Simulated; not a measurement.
Se: stiffness from a series of strains

```
CELL_PARAMETERS angstrom
4.36620 0.00000 0.00000
-2.18310 3.78124 0.00000
0.00000 0.00000 4.95360
ATOMIC_POSITIONS crystal
Se 0.22540 0.00000 0.33333
Se 0.00000 0.22540 0.66667
Se 0.77460 0.77460 0.00000
```

Atom numbers follow the list: Se1, Se2, Se3.

The cell is COD entry 9012501, as deposited and not checked against the literature; nothing was relaxed.

Computed with DFT, LDA, all-electron LAPW, scalar-relativistic.

Numerical set-up: a Γ-centred 6×6×5 k mesh, Fermi–Dirac smearing of 0.03 eV, basis error target 0.5 meV/atom, no spin polarisation.

The strain is applied along the Cartesian axes of the cell as listed (the other components stay zero). Fractional coordinates are held (clamped ions).

σ is the change of stress from the unstrained cell, whose pressure is -1.27 GPa (positive in compression); in σ tension is positive, so slopes are stress–strain coefficients at that pressure.

Only quantities that a quadratic follows smoothly over the whole series are listed; rougher ones are left out.

```
    εzz  σzz (GPa)  σxx (GPa)
-0.0200      -2.60      -1.11
 0.0000       0.00       0.00
 0.0100       1.22       0.50
 0.0200       2.39       0.96
```

(1) Fit the series and read off the stiffness at zero strain.

(2) One run, at εzz = -0.0100, is withheld. Predict its row.

Results:

(1) Least-squares fits y = p0 + p1 x + p2 x² to the rows give σzz (GPa): p1 = 125, p2 = -260; σxx (GPa): p1 = 51.8, p2 = -190. So C33 = 125 GPa and C13 = 52 GPa, for these axes.

(2) The fits give -1.27, -0.54; the run gave -1.27, -0.53.

Cost: 5 timed runs behind this (inputs of 3 atoms) took 83 s to 2.4 min of wall time each (median 85 s), on one thread of Arm Neoverse V1. Launch command: `dft run input.yaml --threads 1 --pin off --max-ram 4096MiB --backend cpu --events-out ev --progress --plain --runs-dir out`. The hosts were shared, and the program was a development build.
